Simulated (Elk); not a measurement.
## Na2Te under changes of volume

One of the cells (32.605 Å³/atom); the others are scaled copies at fixed shape and fractional positions:

```
CELL_PARAMETERS angstrom
0.00000 3.65700 3.65700
3.65700 0.00000 3.65700
3.65700 3.65700 0.00000
ATOMIC_POSITIONS crystal
Te 0.00000 0.00000 0.00000
Na 0.75000 0.75000 0.75000
Na 0.25000 0.25000 0.25000
```

- Program: Elk 11.2.3 (patched build)
- Functional: PBEsol
- Potentials or basis: APW+lo converged
- rgkmax: 10
- k mesh: 6 × 6 × 6
- Occupations: fermi-dirac, width 0.05 eV
- Spin: no spin polarisation

```tsv
volume (Å³/atom)	energy over the lowest point (meV/atom)	gap on the mesh (eV)
30.649	?	?
31.301	0.27	2.05
31.953	0.00	2.00
32.605	1.37	1.95
33.257	4.19	1.90
33.909	8.31	1.85
34.561	13.62	1.81
```

Question: What does the run at 30.649 Å³/atom give?

Answer: Energy over the lowest point 2.35 meV/atom; gap on the mesh 2.11 eV.

Worked out: A Birch-Murnaghan fit of order 3 (a polynomial in V^(-2/3)) to the other rows has its minimum at 31.72 Å³/atom with B0 = V·E''(V) = 20 GPa and B' = 4.3. It gives 2.35 meV/atom at 30.649 Å³/atom, against the run's 2.35. A straight line through the other rows of the gap, of slope -2.45 eV per unit of ln V (its deformation potential), extrapolates to 2.10 eV, against the run's 2.11.

Energies are extrapolated to zero smearing.

Caveats: spin-orbit coupling is left out, which moves the levels of the heavy elements; some core charge leaks from the spheres.

Run times: 7 timed runs behind this (PBEsol equation of state; inputs of 3 atoms) needed 1.8 to 2.1 min of wall time each (median 2 min), on 4 threads of Arm Neoverse N1. Launch command: `OMP_NUM_THREADS=4 elk`. The hosts were shared with other jobs, which can slow a run.
